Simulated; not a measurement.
## How much do the gradients of Y3SbO7 depend on the method?

Cell: a computed structure from the Materials Project (it need not be an observed phase), atoms as given.

Space group Cmcm (No. 63); a = 7.4196, b = 10.4971, c = 7.4575 Å.

| site | Wyckoff | site symmetry | x | y | z |
| --- | --- | --- | --- | --- | --- |
| Y1 | 4b | 2/m.. | 0.5000 | 0.0000 | 0.0000 |
| Y3 | 8g | ..m | 0.7343 | 0.7345 | 0.7500 |
| Sb | 4a | 2/m.. | 0.0000 | 0.0000 | 0.0000 |
| O9 | 4c | m2m | 0.5000 | 0.8626 | 0.7500 |
| O11 | 4c | m2m | 0.5000 | 0.1300 | 0.7500 |
| O13 | 4c | m2m | 0.5000 | 0.5680 | 0.7500 |
| O15 | 16h | 1 | 0.1962 | 0.1244 | 0.0300 |

One atom of each set is listed; the run and its k-mesh use a cell of 22 atoms with edges of 6.43, 6.43, 7.46 Å.

First run. Computed with an electronic-structure code: DFT, PBE, plane waves and PAW, scalar-relativistic, 420 eV cutoff, Γ-centred 4×4×3 k-points, Fermi–Dirac smearing 0.02 eV.

```tsv
site	V_zz (10²¹ V/m²)	η
Y1	-10.58	0.94
Y3	-8.13	0.75
Sb	12.87	0.32
O9	-2.73	0.68
O11	0.71	0.75
O13	-7.00	0.96
O15	7.67	0.17
```

Second run. The same atoms and settings, except that the functional is r2SCAN and the cutoff is 500 eV.

**Question.** Given the first result, estimate the second.

**Answer.** 

| site | V_zz | η | change of V_zz |
| --- | --- | --- | --- |
| Y1 | -10.95 | 0.95 | -0.37 |
| Y3 | -8.33 | 0.76 | -0.20 |
| Sb | 13.25 | 0.32 | +0.38 |
| O9 | -2.90 | 0.67 | -0.17 |
| O11 | 0.73 | 0.85 | +0.02 |
| O13 | -7.01 | 0.95 | -0.01 |
| O15 | 7.72 | 0.18 | +0.05 |

The largest change of V_zz is on Sb, from 12.87 to 13.25. In per cent, |V_zz| changes by +2 to +3 on Y, +3 on Sb, 0 to +6 on O (all sites that start above 0.5).

Without spin–orbit coupling (the program notes it for Sb and Y) the gradients can shift by some per cent, and by up to a factor of two, as the program warns. With these PAW files V_zz is typically within 2 to 3 % of all-electron values, but misses above 10 % occur on Sb.
For the first run: The largest force is 0.4 eV/Å, so the atoms aren't at the calculated equilibrium and relaxing them would move these values.

Of two timed runs behind this (inputs of 22 atoms), the shorter took 35 s of wall time and the longer 50 s, on one thread of AMD EPYC 9R14 (Zen 4). Launch command: `dft run input.yaml --threads 1 --pin off --max-ram 2560MiB --backend cpu --events-out ev --progress --plain --runs-dir out`. The hosts were shared, and the program was a development build.
